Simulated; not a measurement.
# SiRu2: further runs on the relaxed cell

The task here is to estimate one member of a computed series from the others.

Method: DFT PBE, scalar-relativistic, plane waves, PAW.

## Starting point

It takes space group Pnma (No. 62, orthorhombic). The conventional cell has a = 5.304 Å, b = 4.030 Å, c = 7.442 Å, α = 90.00°, β = 90.00°, γ = 90.00°. Si (site symmetry m) is surrounded by 7 Ru at 2.46 to 2.51 Å. Ru (site symmetry m) has 5 Si at 2.46 to 2.89 Å and 8 Ru at 2.71 to 2.85 Å as nearest neighbours. Around Ru (site symmetry m) lie 5 Si at 2.46 to 2.84 Å and 8 Ru at 2.75 to 2.85 Å.

Coordinates:

```cif
data_structure
_symmetry_space_group_name_H-M 'Pnma'
_symmetry_Int_Tables_number 62
_cell_length_a 5.3040
_cell_length_b 4.0304
_cell_length_c 7.4417
_cell_angle_alpha 90.000
_cell_angle_beta 90.000
_cell_angle_gamma 90.000
_cell_volume 159.08
loop_
_atom_site_label
_atom_site_type_symbol
_atom_site_symmetry_multiplicity
_atom_site_Wyckoff_symbol
_atom_site_fract_x
_atom_site_fract_y
_atom_site_fract_z
_atom_site_occupancy
Si1 Si 4 c 0.29911 0.25000 0.90172 1
Ru1 Ru 4 c 0.51393 0.75000 0.78794 1
Ru2 Ru 4 c 0.83336 0.25000 0.93485 1
```

It goes back to an entry of the Materials Project.

This cell was relaxed beforehand with the same method: volume 13.26 Å³/atom, gap on the mesh none (metal).

The first run:

File input.yaml:

```yaml
crystal:
  lattice:
    - [5.3039810578, 0.0, 0.0]
    - [0.0, 4.0303853615, 0.0]
    - [0.0, 0.0, 7.4417375823]
  atoms:
    - { symbol: Si, position: [0.2991096413, 0.25, 0.9017156337] }
    - { symbol: Si, position: [0.7008903587, 0.75, 0.0982843663] }
    - { symbol: Si, position: [0.7991096413, 0.25, 0.5982843663] }
    - { symbol: Si, position: [0.2008903587, 0.75, 0.4017156337] }
    - { symbol: Ru, position: [0.5139284164, 0.75, 0.7879401026] }
    - { symbol: Ru, position: [0.4860715836, 0.25, 0.2120598974] }
    - { symbol: Ru, position: [0.0139284164, 0.75, 0.7120598974] }
    - { symbol: Ru, position: [0.9860715836, 0.25, 0.2879401026] }
    - { symbol: Ru, position: [0.8333637088, 0.25, 0.9348537463] }
    - { symbol: Ru, position: [0.1666362912, 0.75, 0.0651462537] }
    - { symbol: Ru, position: [0.3333637088, 0.25, 0.5651462537] }
    - { symbol: Ru, position: [0.6666362912, 0.75, 0.4348537463] }
basis:
  ecutwfc: 420
kpoints:
  mp_grid: { grid: [8, 10, 6] }
hamiltonian:
  xc: pbesol
scf:
  occupations: { method: gaussian, width: 0.1 }
output:
  forces: true
  stress: true
  eigenvalues: true
relax:
  adjacent_minimum: "off"
  f_tol: 0.005
  max_steps: 50
  cell: { stress_tol: 0.05 }
```

Started as:

```console
dft run input.yaml --threads 4 --pin off --max-ram 10240MiB --backend cpu --events-out ev --progress --plain --runs-dir out
```

Among the steps run: Relaxing with PBEsol; Relaxing with PBE+D3(BJ); The cell under LDA; Relaxing with r2SCAN.

One table of the session follows, with a row left open; its other results are not shown here.

It belongs to the step «One structure, several functionals». 

```
functional  a (Å)  b (Å)  c (Å)  volume (Å³/atom)
       PBE  5.304  4.030  7.442             13.26
    PBEsol  5.235  3.993  7.383             12.86
PBE+D3(BJ)      ?      ?      ?                 ?
       LDA  5.205  3.970  7.336             12.63
    r2SCAN  5.264  4.006  7.390             12.99
```

**Question.** Estimate the row for PBE+D3(BJ).

**Answer.** a (Å): 5.241; b (Å): 3.996; c (Å): 7.385; volume (Å³/atom): 12.89. In the column «a (Å)» it lies between PBEsol (5.235) and r2SCAN (5.264).

Wall time of the runs with 12 atoms in the input, where recorded: PBE+D3(BJ) cell relaxation, 3.4 min; PBE cell relaxation, 3.6 min; LDA cell relaxation, 3.9 min; PBEsol cell relaxation, 4 min; r2SCAN cell relaxation, 6.5 min. They ran on 4 threads of Intel Xeon Platinum 8259CL (Skylake/Cascade Lake). Each time covers all that its run computed. The hosts were shared with other jobs. The program was a development build.
